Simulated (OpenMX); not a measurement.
Here is an OpenMX 3.8.5 calculation.

The input TaF3.dat:

```
System.CurrrentDirectory             ./
System.Name                          TaF3
DATA.PATH                            ./DFT_DATA13
level.of.stdout                      1
level.of.fileout                     0
Species.Number                       2
<Definition.of.Atomic.Species
  Ta  Ta7.0-s3p2d2f1         Ta_PBE13
  F   F6.0-s2p2d1            F_PBE13
Definition.of.Atomic.Species>

Atoms.Number                         4
Atoms.SpeciesAndCoordinates.Unit     FRAC
<Atoms.SpeciesAndCoordinates
    1  Ta    0.0000000000    0.0000000000    0.0000000000   6.500  6.500     0.00    0.00    0.00    0.00  0  off
    2  F     0.0000000000    0.0000000000    0.5000000000   3.500  3.500     0.00    0.00    0.00    0.00  0  off
    3  F     0.0000000000    0.5000000000    0.0000000000   3.500  3.500     0.00    0.00    0.00    0.00  0  off
    4  F     0.5000000000    0.0000000000    0.0000000000   3.500  3.500     0.00    0.00    0.00    0.00  0  off
Atoms.SpeciesAndCoordinates>

Atoms.UnitVectors.Unit               Ang
<Atoms.UnitVectors
     3.9012000000    0.0000000000    0.0000000000
     0.0000000000    3.9012000000    0.0000000000
     0.0000000000    0.0000000000    3.9012000000
Atoms.UnitVectors>

scf.XcType                           GGA-PBE
scf.SpinPolarization                 nc
scf.SpinOrbit.Coupling               on
scf.ElectronicTemperature            580.226
scf.energycutoff                     400.0
scf.maxIter                          100
scf.EigenvalueSolver                 band
scf.Kgrid                            5 5 5
scf.Mixing.Type                      rmm-diisk
scf.Init.Mixing.Weight               0.05
scf.Min.Mixing.Weight                0.001
scf.Max.Mixing.Weight                0.3
scf.Mixing.History                   25
scf.Mixing.StartPulay                8
scf.criterion                        1.0e-7
MD.Type                              nomd
Band.dispersion                      on
Band.Nkpath                          6
<Band.kpath
   11   0.000000  0.000000  0.000000    0.000000  0.500000  0.000000  G X
   11   0.000000  0.500000  0.000000    0.500000  0.500000  0.000000  X M
   15   0.500000  0.500000  0.000000    0.000000  0.000000  0.000000  M G
   18   0.000000  0.000000  0.000000    0.500000  0.500000  0.500000  G R
   15   0.500000  0.500000  0.500000    0.000000  0.500000  0.000000  R X
   11   0.500000  0.500000  0.000000    0.500000  0.500000  0.500000  M R
Band.kpath>
```

Potentials or basis: OpenMX 2013 PBE set, Ta7.0-s3p2d2f1, F6.0-s2p2d1, grid cutoff 400 Ry.

The run is started by

```bash
$ openmx TaF3.dat -nt 1 > TaF3.std
```

(1) Predict the Mulliken charges.

(2) Predict the band gap along the path.

(3) Predict the net moment.

Results:

(1) Ta +0.86; F -0.29 e.

(2) none (metal or under the smearing width).

(3) 0.00 μB per cell.

Caveat: the basis of atomic orbitals isn't converged, which shifts pressures, moduli and gaps.

Time and hardware: the PBE band structure with spin-orbit coupling behind this (4 atoms in its input) needed 10 min (wall time) on one thread of Intel Xeon Platinum 8259CL (Skylake/Cascade Lake). The host was shared with other jobs.
